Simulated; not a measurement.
## RbB₂P₂HO₉: gradients before and after relaxing the atoms

Start: a Materials Project structure (computed, not necessarily an observed phase), atoms as given.

Space group P2_1/c (No. 14); a = 6.8636, b = 12.3075, c = 8.9474 Å, β = 97.61°.

| site | Wyckoff | site symmetry | x | y | z |
| --- | --- | --- | --- | --- | --- |
| Rb | 4e | 1 | 0.7275 | 0.3795 | 0.1897 |
| B5 | 4e | 1 | 0.9319 | 0.6379 | 0.3604 |
| B7 | 4e | 1 | 0.6164 | 0.6356 | 0.4692 |
| H | 4e | 1 | 0.7778 | 0.9801 | 0.4114 |
| P17 | 4e | 1 | 0.8726 | 0.7081 | 0.0575 |
| P19 | 4e | 1 | 0.7102 | 0.0382 | 0.1772 |
| O25 | 4e | 1 | 0.9906 | 0.2047 | 0.0045 |
| O27 | 4e | 1 | 0.9283 | 0.0459 | 0.1525 |
| O28 | 4e | 1 | 0.9378 | 0.7153 | 0.2305 |
| O30 | 4e | 1 | 0.8951 | 0.9049 | 0.4969 |
| O33 | 4e | 1 | 0.7426 | 0.5932 | 0.3701 |
| O34 | 4e | 1 | 0.6560 | 0.7496 | 0.0149 |
| O35 | 4e | 1 | 0.6888 | 0.0409 | 0.3483 |
| O36 | 4e | 1 | 0.6237 | 0.9284 | 0.1167 |
| O38 | 4e | 1 | 0.5957 | 0.1362 | 0.1001 |

One atom of each set is listed.

All values are calculated (DFT, PBE, plane waves and PAW, scalar-relativistic, 420 eV cutoff, Γ-centred 3×2×3 k-points, Fermi–Dirac smearing 0.02 eV), not measured.

The largest force at the start is 0.20 eV/Å. Relaxing the ions at fixed cell moves them by 0.092 Å at most (atom 45, O) and 0.045 Å rms.

```
site  moved (Å)                        first shell before                         first shell after  V_zz before (10²¹ V/m²)  η before
  Rb      0.063   12 O at 3.07–3.46 Å; also 1 O at 3.90 Å                       12 O at 3.04–3.43 Å                    -2.08      0.79
  B5      0.026                        4 O at 1.42–1.51 Å                        4 O at 1.42–1.51 Å                    -0.82      0.32
  B7      0.037                        4 O at 1.42–1.53 Å                        4 O at 1.42–1.53 Å                    -0.80      0.54
   H      0.069                             1 O at 1.08 Å                             1 O at 1.07 Å                     1.28      0.22
 P17      0.019                        4 O at 1.51–1.57 Å                        4 O at 1.50–1.58 Å                    -3.22      0.70
 P19      0.031                        4 O at 1.54–1.56 Å                        4 O at 1.54–1.56 Å                    -1.31      0.89
 O27      0.031  1 B at 1.50 Å, 1 P at 1.54 Å, angle 134°  1 B at 1.50 Å, 1 P at 1.55 Å, angle 135°                    12.43      0.39
 O30      0.029         1 P at 1.51 Å; also 1 H at 1.39 Å         1 P at 1.50 Å; also 1 H at 1.39 Å                     9.32      0.21
 O34      0.021  1 B at 1.49 Å, 1 P at 1.57 Å, angle 121°  1 B at 1.48 Å, 1 P at 1.57 Å, angle 120°                    11.15      0.61
 O35      0.092  1 H at 1.08 Å, 1 P at 1.56 Å, angle 112°  1 H at 1.07 Å, 1 P at 1.56 Å, angle 113°                    10.49      0.79
 O36      0.039  1 B at 1.53 Å, 1 P at 1.54 Å, angle 136°  1 B at 1.53 Å, 1 P at 1.54 Å, angle 137°                    12.17      0.25
 O38      0.061  1 B at 1.50 Å, 1 P at 1.55 Å, angle 126°  1 B at 1.50 Å, 1 P at 1.55 Å, angle 125°                    11.69      0.53
```

Question: How do the gradients change?

Answer: 

```csv
site,V_zz after,η after,change of V_zz
Rb,-2.06,0.65,+0.02
B5,-0.81,0.36,+0.01
B7,-0.81,0.53,-0.01
H,1.32,0.21,+0.04
P17,-3.30,0.68,-0.08
P19,-1.25,0.78,+0.06
O27,12.52,0.36,+0.09
O30,9.07,0.20,-0.25
O34,11.12,0.62,-0.03
O35,10.45,0.79,-0.04
O36,12.19,0.24,+0.02
O38,11.63,0.56,-0.06
```

The largest change of V_zz is on O30, from 9.32 to 9.07. The whole tensor moves most on O35, by 0.81 along its most changed direction. In per cent, |V_zz| changes by -1 on Rb, -1 to +1 on B, +3 on H, -5 to +2 on P, -3 to +1 on O (all sites that start above 0.5). The table leaves out 3 of the 15 sites, with |V_zz| up to 12.09; their tensors move by 0.33 at most along any direction. The statements above cover all sites.

Without spin–orbit coupling (the program notes it for Rb) the gradients can shift by some per cent, and by up to a factor of two, as the program warns.

Time and hardware: of two timed runs behind this (inputs of 60 atoms), the shorter took 69 s of wall time and the longer 3.3 min, on 4 threads of Arm Neoverse V2. Launch command: `dft run input.yaml --threads 4 --pin off --max-ram 8192MiB --backend cpu --events-out ev --progress --plain --runs-dir out`. The hosts were shared with other jobs. The program was a development build.
